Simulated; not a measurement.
Relaxed structure of CCl4 on the (110) surface of GaP, one molecule per 83.9 Å² (the molecule's atoms stand last):

```yaml
crystal:
  lattice:
    - [7.70157, 0.00000, 0.00000]
    - [0.00000, 10.89167, 0.00000]
    - [0.00000, 0.00000, 26.38928]
  atoms:
    - { symbol: Ga, position: [0.25000, 0.75000, 0.30315] }
    - { symbol: Ga, position: [0.25000, 0.25000, 0.30315] }
    - { symbol: Ga, position: [0.75000, 0.75000, 0.30315] }
    - { symbol: Ga, position: [0.75000, 0.25000, 0.30315] }
    - { symbol: P, position: [0.50000, 0.12500, 0.30315] }
    - { symbol: P, position: [0.50000, 0.62500, 0.30315] }
    - { symbol: P, position: [0.00000, 0.12500, 0.30315] }
    - { symbol: P, position: [0.00000, 0.62500, 0.30315] }
    - { symbol: Ga, position: [0.50000, 0.50000, 0.37611] }
    - { symbol: Ga, position: [0.50000, 0.00000, 0.37611] }
    - { symbol: Ga, position: [0.00000, 0.50000, 0.37611] }
    - { symbol: Ga, position: [0.00000, 0.00000, 0.37611] }
    - { symbol: P, position: [0.75000, 0.87500, 0.37611] }
    - { symbol: P, position: [0.75000, 0.37500, 0.37611] }
    - { symbol: P, position: [0.25000, 0.87500, 0.37611] }
    - { symbol: P, position: [0.25000, 0.37500, 0.37611] }
    - { symbol: Ga, position: [0.75029, 0.25037, 0.45223] }
    - { symbol: Ga, position: [0.74964, 0.75083, 0.45269] }
    - { symbol: Ga, position: [0.24977, 0.25093, 0.45269] }
    - { symbol: Ga, position: [0.25023, 0.75111, 0.45270] }
    - { symbol: P, position: [0.00006, 0.62760, 0.44961] }
    - { symbol: P, position: [0.00019, 0.12679, 0.44961] }
    - { symbol: P, position: [0.49975, 0.62692, 0.44985] }
    - { symbol: P, position: [0.49987, 0.12716, 0.44963] }
    - { symbol: Ga, position: [0.99991, 0.96840, 0.50814] }
    - { symbol: Ga, position: [0.99982, 0.46843, 0.50765] }
    - { symbol: Ga, position: [0.50025, 0.96865, 0.50806] }
    - { symbol: Ga, position: [0.49975, 0.46775, 0.50819] }
    - { symbol: P, position: [0.24901, 0.36147, 0.53037] }
    - { symbol: P, position: [0.25025, 0.86180, 0.53050] }
    - { symbol: P, position: [0.75045, 0.36092, 0.52940] }
    - { symbol: P, position: [0.74987, 0.86147, 0.53044] }
    - { symbol: Cl, position: [0.56077, 0.33236, 0.74045] }
    - { symbol: C, position: [0.61614, 0.34003, 0.67500] }
    - { symbol: Cl, position: [0.55355, 0.48689, 0.65078] }
    - { symbol: Cl, position: [0.84400, 0.32026, 0.66782] }
    - { symbol: Cl, position: [0.50345, 0.22247, 0.64155] }
```

These are results of an electronic-structure code, DFT PBE+D3(BJ), scalar-relativistic, plane waves, PAW, not measurements. Cutoff 420 eV; k points 2×2×1 on the computed 37-atom cell (Γ-centred); Gaussian smearing, width 0.05 eV; no spin polarisation. A dipole correction removes the field between periodic images along c.

The slab and the molecular layer are also computed alone at these places.

Q: How does the adsorption energy per molecule split into interaction and deformation?

A: E_ads = -0.280 eV: interaction of the rigid parts -0.275 eV, deformation of the slab +0.008 eV, deformation of the molecule with its lateral interactions -0.014 eV.

Q: How much charge moves across the plane at z = 15.46 Å, midway between slab and molecule?

A: About 0.01 electrons a cell move down to the slab; half the integral of |Δρ| is 0.06 e.

Wall time of the runs, where recorded: PBE+D3(BJ) cell relaxation (2 atoms), 2.1 s; PBE+D3(BJ) single point (3 runs, 5 to 37 atoms), 1.7 to 15 s each; PBE+D3(BJ) relaxation (4 runs, 5 to 37 atoms), 9.5 s to 4.5 min each. They ran on 4 threads of various AMD EPYC, Arm Neoverse and Intel Xeon processors. Launch command of the longest: `dft run input.yaml --threads 4 --pin off --max-ram 10240MiB --backend cpu --events-out ev --progress --plain --runs-dir out`. This isn't a like-for-like benchmark. The hosts were shared with other jobs. The program was a development build.
